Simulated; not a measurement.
SbH₆N₂F₅: field gradients at two levels of theory

Cell: a measured structure from the Crystallography Open Database (COD), its atoms then relaxed with PBE in this cell.

```cif
data_SbH6N2F5
_symmetry_space_group_name_H-M 'Pnma'
_symmetry_Int_Tables_number 62
_cell_length_a 5.6490
_cell_length_b 12.8800
_cell_length_c 7.0390
_cell_angle_alpha 90.000
_cell_angle_beta 90.000
_cell_angle_gamma 90.000
loop_
_atom_site_label
_atom_site_type_symbol
_atom_site_symmetry_multiplicity
_atom_site_Wyckoff_symbol
_atom_site_fract_x
_atom_site_fract_y
_atom_site_fract_z
Sb Sb 4 c 0.0894 0.2500 0.9791
H5 H 8 d 0.2543 0.9867 0.5168
H13 H 8 d 0.0988 0.0916 0.5881
H21 H 8 d 0.1020 0.0624 0.3462
N N 8 d 0.1027 0.0323 0.4873
F37 F 4 c 0.4046 0.2500 0.0991
F41 F 8 d 0.2425 0.3513 0.7860
F49 F 8 d 0.0706 0.0901 0.1296
```

One atom of each set is listed.

First run. Method: Kohn–Sham DFT, PBE, plane waves and PAW, scalar-relativistic, 420 eV cutoff, Γ-centred 4×2×3 k-points, Fermi–Dirac smearing 0.02 eV.

```tsv
site	V_zz (10²¹ V/m²)	η
Sb	-28.3	0.10
H5	2.04	0.11
H13	2.55	0.11
H21	1.86	0.12
N	8.30	0.11
F37	12.76	0.09
F41	9.39	0.23
F49	4.65	0.75
```

Second run. The same atoms and settings, except that the functional is r2SCAN and the cutoff is 500 eV.

(1) What does the second run give?

Results:

(1) 

```tsv
site	V_zz	η	change of V_zz
Sb	-30.9	0.07	-2.54
H5	1.95	0.12	-0.09
H13	2.47	0.12	-0.08
H21	1.77	0.13	-0.09
N	8.52	0.11	+0.22
F37	12.97	0.09	+0.21
F41	9.55	0.23	+0.16
F49	4.59	0.69	-0.06
```

The largest change of V_zz is on Sb, from -28.3 to -30.9. In per cent, |V_zz| changes by +9 on Sb, -5 to -3 on H, +3 on N, -1 to +2 on F (all sites that start above 0.5).

Without spin–orbit coupling (the program notes it for Sb) the gradients can shift by some per cent, and by up to a factor of two, as the program warns. With these PAW files V_zz is typically within 2 to 3 % of all-electron values, but misses above 10 % occur on Sb. The lattice is static: at room temperature NH₃ may turn and average the couplings of its hydrogen. The entry's hydrogen positions were far off; the other atoms hardly move on relaxation.
For the second run: The largest force is 0.6 eV/Å, so the atoms aren't at the calculated equilibrium and relaxing them would move these values.

Cost: of two timed runs behind this (inputs of 56 atoms), the shorter needed 4.1 min of wall time and the longer 12 min, on one thread of Arm Neoverse V2. Launch command: `dft run input.yaml --threads 1 --pin off --max-ram 3072MiB --backend cpu --events-out ev --progress --plain --runs-dir out`. The hosts were shared, so the times are rough. The program was a development build.
